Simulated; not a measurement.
Stiffness of compounds in space group P3m1

These are results of an electronic-structure code, DFT, PBEsol, all-electron LAPW, scalar-relativistic, not measurements.

All compounds have space group P3m1 with 4 atoms in the primitive cell. V0, B0 and B0′ come from third-order Birch–Murnaghan fits to pressures at five volumes, with shape and internal coordinates held; prototypes and MP cells needn't be known phases. No run is spin-polarised.

Spin–orbit coupling is left out, though it moves levels of the heavy atoms by tenths of an eV or more.

CaGaSiH: Ca 1b (0.333 0.667 0.000), Ga 1a (0.000 0.000 0.557), Si 1c (0.667 0.333 0.434), H 1a (0.000 0.000 0.925); shape as in a = 4.09 Å, b = 4.09 Å, c = 4.76 Å, α = 90.00°, β = 90.00°, γ = 120.00°; COD 4124017, reported; 8×8×6 mesh, smearing 0.02 eV; no spin
SrGaSiH: Sr 1a (0.000 0.000 0.000), Ga 1c (0.667 0.333 0.549), Si 1b (0.333 0.667 0.444), H 1c (0.667 0.333 0.903); shape as in a = 4.19 Å, b = 4.19 Å, c = 5.00 Å, α = 90.00°, β = 90.00°, γ = 120.00°; COD 4124020, reported; 7×7×5 mesh, smearing 0.02 eV; no spin
BaAlGeH: Ba 1a (0.000 0.000 0.000), Al 1c (0.667 0.333 0.539), Ge 1b (0.333 0.667 0.455), H 1c (0.667 0.333 0.870); shape as in a = 4.34 Å, b = 4.34 Å, c = 5.22 Å, α = 90.00°, β = 90.00°, γ = 120.00°; COD 4302558, measured; 8×8×6 mesh, smearing 0.02 eV; no spin
BaGaGeH: Ba 1b (0.333 0.667 0.000), Ga 1a (0.000 0.000 0.551), Ge 1c (0.667 0.333 0.446), H 1a (0.000 0.000 0.883); shape as in a = 4.38 Å, b = 4.38 Å, c = 5.27 Å, α = 90.00°, β = 90.00°, γ = 120.00°; COD 4124024, reported; 8×8×6 mesh, smearing 0.02 eV; no spin

| compound | V0 (Å³/atom) | B0 (GPa) | B0′ |
| --- | --- | --- | --- |
| CaGaSiH | 16.63 | 67 | 4.2 |
| SrGaSiH | ? | ? | 4.4 |
| BaAlGeH | ? | 55 | 4.3 |
| BaGaGeH | 20.58 | 52 | 4.6 |

Problem. What belongs in the row "BaAlGeH", column "V0 (Å³/atom)"?

Solution. 20.84.

Problem. Fill in "V0 (Å³/atom)" for the row "SrGaSiH".

Solution. 18.22.

Problem. Fill in "B0 (GPa)" for the row "SrGaSiH".

Solution. 62.

Run times: 36 timed runs behind this (inputs of 4 atoms) took 34 s to 4.2 min of wall time each (median 81 s), on one thread of various AMD EPYC, Arm Neoverse and Intel Xeon processors. Launch command: `dft run input.yaml --threads 1 --pin off --max-ram 4096MiB --backend cpu --events-out ev --progress --plain --runs-dir out`. The hosts were shared with other jobs. The program was a development build.
